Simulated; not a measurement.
All numbers below come from DFT PBE, scalar-relativistic, plane waves, PAW. All cells share a 420 eV cutoff and Γ-centred k meshes spaced at most about 0.3 Å⁻¹ (about 0.25 or finer for metals, 2π included). No spin polarisation.

All energies are static (0 K, no zero-point motion).

Question: Which of these relaxed structures of Cs₂P₃ is the lowest in energy?
A.

```
CELL_PARAMETERS angstrom
10.15966 0.00000 0.00000
0.00000 10.15966 0.00000
0.00000 0.00000 3.78572
ATOMIC_POSITIONS crystal
Cs 0.28191 0.78191 0.00000
Cs 0.21809 0.28191 0.00000
Cs 0.71809 0.21809 0.00000
Cs 0.78191 0.71809 0.00000
P 0.00000 0.00000 0.00000
P 0.50000 0.50000 0.00000
P 0.06835 0.56835 0.50000
P 0.43165 0.06835 0.50000
P 0.93165 0.43165 0.50000
P 0.56835 0.93165 0.50000
```

B.

```
CELL_PARAMETERS angstrom
3.78595 0.00000 0.00000
-1.89297 3.27873 0.00000
0.00000 0.00000 12.35535
ATOMIC_POSITIONS crystal
Cs 0.33333 0.66667 0.21660
Cs 0.66667 0.33333 0.78339
P 0.00000 0.00000 0.00000
P 0.33333 0.66667 0.53831
P 0.66667 0.33333 0.46169
```

Answer: B. The other, A, lies 85 meV/atom higher. Forms: B P-3m1; A P4/mbm. Counting P atoms around Cs (those within 1.25 times the shortest such distance or 1.15 times the sum of covalent radii): B has Cs 7; A has Cs 8. B holds P–P nets (shortest 2.38 Å); A holds P–P pairs (shortest 1.96 Å). Both come from invented guesses. The lowest form computed isn't among them: it has space group Fmmm (No. 69), 37.2 Å³/atom, is reached from a cell as deposited in COD and lies 0.67 eV/atom below the best shown. Even the lowest of the cells shown lies +0.17 eV/atom against the elements.

In P-3m1 an odd number of electrons in the primitive cell allows no gap without spin; a larger cell or a magnetic state could open one. Cells relaxed within their symmetry can be saddle points. Some types were kept out of the candidates beforehand, so the set may lack a known form.
